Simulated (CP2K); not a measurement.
## Ni3Ge under changes of volume

One of the cells (11.000 Å³/atom); the others are scaled copies at fixed shape and fractional positions:

```xyz
4
Lattice="3.5303 0.0000 0.0000 0.0000 3.5303 0.0000 0.0000 0.0000 3.5303" Properties=species:S:1:pos:R:3 pbc="T T T"
Ge    0.0000    0.0000    0.0000
Ni    1.7652    1.7652    0.0000
Ni    0.0000    1.7652    1.7652
Ni    1.7652    0.0000    1.7652
```

The cell comes from a database or a generator and needn't be the stable form of this composition.

```yaml
Program: CP2K 2026.2
Functional: PBEsol
Potentials_or_basis: POTENTIAL_UZH Ge GTH-PBE-q4; GTH_POTENTIALS Ni GTH-PBE-q18; TZVP-MOLOPT-PBE-GTH, TZVP-MOLOPT-SR-GTH basis
Density_cutoff: 8163 eV
k_mesh: 8 × 8 × 8
Occupations: fermi-dirac, width 0.05 eV
Spin: collinear spin, ferromagnetic start
Starting_moments: "[0.0, 1.0, 1.0, 1.0] μB"
```

```csv
volume (Å³/atom),energy over the lowest point (meV/atom),pressure (GPa)
10.340,41.03,18.4
10.560,20.02,12.4
10.780,6.72,7.1
11.000,0.30,2.4
11.220,0.00,-1.8
11.440,5.17,-5.6
11.660,?,?
```

What does the run at 11.660 Å³/atom give?

Energy over the lowest point 15.20 meV/atom; pressure -8.9 GPa.

Worked out: A Birch-Murnaghan fit of order 3 (a polynomial in V^(-2/3)) to the other rows has its minimum at 11.12 Å³/atom with B0 = V·E''(V) = 212 GPa and B' = 4.8. It gives 15.21 meV/atom at 11.660 Å³/atom, against the run's 15.20, and -dE/dV = -9.0 GPa, against -8.9.

Energies are extrapolated to zero smearing.

Caveats: the potentials were made for another functional, which shifts forces and pressure; the basis of atomic orbitals isn't converged, which shifts pressures, moduli and gaps.

Run times: 7 timed runs behind this (PBEsol single point; inputs of 4 atoms) needed 47 to 88 s of wall time each (median 84 s), on 3 MPI ranks of Arm Neoverse V2. Launch command: `OMP_NUM_THREADS=1 mpirun -n 3 cp2k.psmp -i ni3ge_eos.inp -o ni3ge_eos.out`. The hosts were shared, so the times are rough.
